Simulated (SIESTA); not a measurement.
Crystal: LaAs.

```
La As
1.0
     0.00000    3.07550    3.07550
     3.07550    0.00000    3.07550
     3.07550    3.07550    0.00000
La As
1 1
Direct
  0.50000 0.50000 0.50000
  0.00000 0.00000 0.00000
```

Base run:

```yaml
Program: SIESTA 5.4.2
Functional: PBE
Potentials_or_basis: PseudoDojo 0.4 standard (PBE files)
Basis: DZP (energy shift 0.002 Ry; radii capped at 9.5 bohr)
Grid_cutoff: 800 Ry
Energy_shift: 0.002 Ry
k_mesh: 8 × 8 × 8
Occupations: fermi-dirac, width 0.05 eV
Spin: no spin polarisation
```

Its results: band gap on the k mesh none (metal or under the smearing width); pressure 2.8 GPa.

The run is repeated on the same cell with these changes: functional from PBE to APBE; potentials or basis from PseudoDojo 0.4 standard (PBE files) to the unnamed code (PBE files). What comes out?

Band gap on the k mesh none (metal or under the smearing width); pressure 3.7 GPa.

Caveats: semicore shells carry a single zeta, which can move pressures by several GPa and volumes by a few percent; the basis of atomic orbitals isn't converged, which shifts pressures, moduli and gaps; the potentials were made for another functional, which shifts forces and pressure (some runs).

Of two timed runs behind this (inputs of 2 atoms), the shorter took 72 s of wall time and the longer 79 s, on one thread of Arm Neoverse V1. For example: PBE single point, 72 s. Launch command: `siesta < LaAs.fdf > LaAs.out 2>&1`. The hosts were shared with other jobs.
